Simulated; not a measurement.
An 8-atom cell of NiSi3P4 (I-42m) from a materials database, relaxed with r2SCAN. It is tetragonal, I-42m (No. 121); conventional cell a = 5.170 Å, c = 10.368 Å, 17.32 Å³ an atom. Around Si lie 4 P at 2.28 Å; around Si lie 4 P at 2.26 Å; around Ni lie 4 P at 2.15 Å; around P lie 1 Ni at 2.15 Å and 3 Si at 2.26–2.28 Å.

```cif
data_structure
_symmetry_space_group_name_H-M 'I-42m'
_symmetry_Int_Tables_number 121
_cell_length_a 5.1696
_cell_length_b 5.1696
_cell_length_c 10.3681
_cell_angle_alpha 90.000
_cell_angle_beta 90.000
_cell_angle_gamma 90.000
_cell_volume 277.08
loop_
_atom_site_label
_atom_site_type_symbol
_atom_site_symmetry_multiplicity
_atom_site_Wyckoff_symbol
_atom_site_fract_x
_atom_site_fract_y
_atom_site_fract_z
_atom_site_occupancy
Si1 Si 4 d 0.50000 0.00000 0.25000 1
Si2 Si 2 b 0.50000 0.50000 0.00000 1
Ni1 Ni 2 a 0.00000 0.00000 0.00000 1
P1 P 8 i 0.25880 0.25880 0.38144 1
```

The questions ask for values computed with a plane-wave code on this geometry. Spin-unpolarised throughout; all numbers are computed.

Given (8×8×8 mesh): The r2SCAN gap is indirect, 0.44 eV (Γ to M), below the direct gap of 0.63 eV at Γ.

Problem. What does LDA give for the gap (8×8×8 mesh)?

Solution. The LDA gap is indirect, 0.27 eV (Γ to Γ–M (0.71 of the way from Γ)), below the direct gap of 0.48 eV at Γ. The gap differs by -0.17 eV from r2SCAN's.

Problem. Estimate the gap with PBE on 8×8×8.

Solution. PBE gives an indirect gap of 0.31 eV, from Γ to Γ–M (0.70 of the way from Γ); the least direct gap is 0.52 eV at Γ. The gap differs by -0.13 eV from r2SCAN's.

Problem. How does the gap change from r2SCAN to r2SCAN0 (4×4×4)?

Solution. The r2SCAN0 gap is indirect, 1.64 eV (Γ to Γ–M (0.50 of the way from Γ)), below the direct gap of 1.72 eV at Γ. The gap differs by +1.20 eV from r2SCAN's.

Where an edge lies off the special points, it is a point of the mesh or the k point where a search put PBE's edge or least direct gap, reused for the other functionals, whose own edges may lie a little apart; PBE's own value is read along its path and can be a few hundredths of an eV high.

The meshes of the hybrids are coarse, so their gaps aren't converged to the digits shown.

Set aside, since their points miss a band edge that the other levels read or their mesh is too coarse: DDH-PBE0.

Wall-clock times with 8 atoms in the input: LDA single point, 19 s; PBE band structure, 40 s; r2SCAN single point, 63 s; PBE relaxation, 1.7 min; r2SCAN relaxation, 2.2 min; r2SCAN0 single point, 7.1 min. They ran on 4 threads of Intel Xeon at 2.5 GHz (Skylake/Cascade Lake). Launch command: `dft run input.yaml --threads 4 --pin off --max-ram 7372MiB --backend cpu --events-out ev --progress --plain --runs-dir out`. Each time covers all that its run computed. The hosts were shared, and the program was a development build.
